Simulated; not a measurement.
**KI: a single-point run**

Wanted: a converged single-point run for KI, and a check of what comes out. The structure is shown as the input types it.

Computed with an electronic-structure code (density functional or hybrid calculation with the settings of its input, plane waves (as first typed), unless a step's input says otherwise).

2 further runs of the same task are left out: 2 that didn't finish.

## Step 1: The system as given

It takes space group Fm-3m (No. 225, cubic). The conventional cell has a = 7.089 Å, b = 7.089 Å, c = 7.089 Å, α = 90.00°, β = 90.00°, γ = 90.00°. K (site symmetry m-3m) is surrounded by 6 I at 3.54 Å. Around I (site symmetry m-3m) lie 6 K at 3.54 Å.

Structure file:

```cif
data_structure
_symmetry_space_group_name_H-M 'P 1'
_symmetry_Int_Tables_number 1
_cell_length_a 5.0128
_cell_length_b 5.0128
_cell_length_c 5.0128
_cell_angle_alpha 60.000
_cell_angle_beta 60.000
_cell_angle_gamma 60.000
_cell_volume 89.07
loop_
_atom_site_label
_atom_site_type_symbol
_atom_site_fract_x
_atom_site_fract_y
_atom_site_fract_z
_atom_site_occupancy
K1 K 0.00000 0.00000 0.00000 1
I1 I 0.50000 0.50000 0.50000 1
```

## Step 2: The calculation

Contents of input.yaml:

```yaml
crystal:
  lattice:
    - [0.0, 3.5445661619, 3.5445661619]
    - [3.5445661619, 0.0, 3.5445661619]
    - [3.5445661619, 3.5445661619, 0.0]
  atoms:
    - { symbol: K, position: [0.0, 0.0, 0.0] }
    - { symbol: I, position: [0.5, 0.5, 0.5] }
kpoints:
  mp_grid: { grid: [4, 4, 4] }
hamiltonian:
  xc: pbesol
scf:
  occupations: { method: fixed }
  n_extra_bands: 4
  convergence: { dr2_threshold: 0.01 }
  max_iter: 73
output:
  forces: true
  stress: true
  eigenvalues: true
```

Started as:

```sh
$ dft run input.yaml --threads 4 --pin off --max-ram 3686MiB --backend cpu --events-out ev --progress --plain --runs-dir out
```

What happens when this is run?

The run converged and reported no error, with warnings (force scf threshold loose, stress scf threshold loose). Its log warns: «scf.convergence.dr2_threshold = 1e-2 eV is looser than this run's default, which is 1e-7 eV or tighter. The error in the forces grows as the threshold's square root ...»

The threshold asked is loose, but the program put off the close and ended at dr2 = 1.0e-8, so little accuracy was lost here.

Run again and compare: delete scf.convergence.dr2_threshold (the default then holds).

Of two timed runs behind this (inputs of 2 atoms), the shorter needed 0.95 s of wall time and the longer 1 s, on 4 threads of Arm Neoverse N1. For example: PBEsol single point, 0.95 s. The hosts were shared, and the program was a development build.
